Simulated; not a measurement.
H4BrN: what a change does to the field gradients

Base: a structure deposited in the COD, its atoms then relaxed with PBE in this cell.

```yaml
crystal:
  lattice:
    - [5.82600, 0.00000, 0.00000]
    - [0.00000, 5.82600, 0.00000]
    - [0.00000, 0.00000, 4.13600]
  atoms:
    - { symbol: H, position: [0.00000, 0.14719, 0.14395] }
    - { symbol: H, position: [0.35281, 0.50000, 0.14395] }
    - { symbol: H, position: [0.00000, 0.85281, 0.14395] }
    - { symbol: H, position: [0.64719, 0.50000, 0.14395] }
    - { symbol: H, position: [0.50000, 0.35281, 0.85605] }
    - { symbol: H, position: [0.85281, 0.00000, 0.85605] }
    - { symbol: H, position: [0.50000, 0.64719, 0.85605] }
    - { symbol: H, position: [0.14719, 0.00000, 0.85605] }
    - { symbol: Br, position: [0.00000, 0.50000, 0.42508] }
    - { symbol: Br, position: [0.50000, 0.00000, 0.57492] }
    - { symbol: N, position: [0.00000, 0.00000, 0.00000] }
    - { symbol: N, position: [0.50000, 0.50000, 0.00000] }
```

Atoms are numbered from 1 in the order listed; like atoms form one site, named after its first atom.

Level of theory: DFT, PBE, plane waves and PAW, scalar-relativistic, 420 eV cutoff, Γ-centred 5×5×7 k-points, Fermi–Dirac smearing 0.02 eV.

Gradients in 10²¹ V/m²:

| site | atoms | V_zz base | η base | V_zz variant | η variant |
| --- | --- | --- | --- | --- | --- |
| H1 | 1, 3, 5, 7 | 2.67 | 0.00 | 2.67 | 0.00 |
| H2 | 2, 4, 6, 8 | 2.67 | 0.00 | 3.24 | 0.00 |
| Br | 9, 10 | -3.83 | 0.00 | -3.15 | 0.45 |
| N | 11, 12 | -0.063 | 0.00 | -0.54 | 0.61 |

Problem. Which change was made?
A. x and y stretched by 1 %, ions at fixed fractional positions
B. volume scaled by 0.97, ions at fixed fractional positions
C. x compressed by 4 %, ions at fixed fractional positions
D. volume scaled by 1.02, ions at fixed fractional positions

Solution. C. It leaves 4 symmetry-distinct sites where the base has 3, which no other option does. The largest change of V_zz along a kept axis is on Br, from -3.83 to -3.15. In per cent, |V_zz| changes by 0 to +21 on H, -18 on Br (all sites that start above 0.5). Where |V_zz| stays above 0.1 and the axes keep their order, η moves most on Br, from 0.00 to 0.45. On N the largest principal value lies along another axis in the second run, so the two V_zz can't be compared directly.

The lattice is static: at room temperature ammonium may turn and average the couplings of its hydrogen.
For the variant: The atoms aren't relaxed in the changed cell (largest force 1.2 eV/Å).

Run times: 5 timed runs behind this (inputs of 12 atoms) took 11 to 24 s of wall time each (median 14 s), on one thread of Arm Neoverse V1 or Intel Xeon Platinum 8488C (Sapphire Rapids). Launch command: `dft run input.yaml --threads 1 --pin off --max-ram 2560MiB --backend cpu --events-out ev --progress --plain --runs-dir out`. The hosts were shared, and the program was a development build.
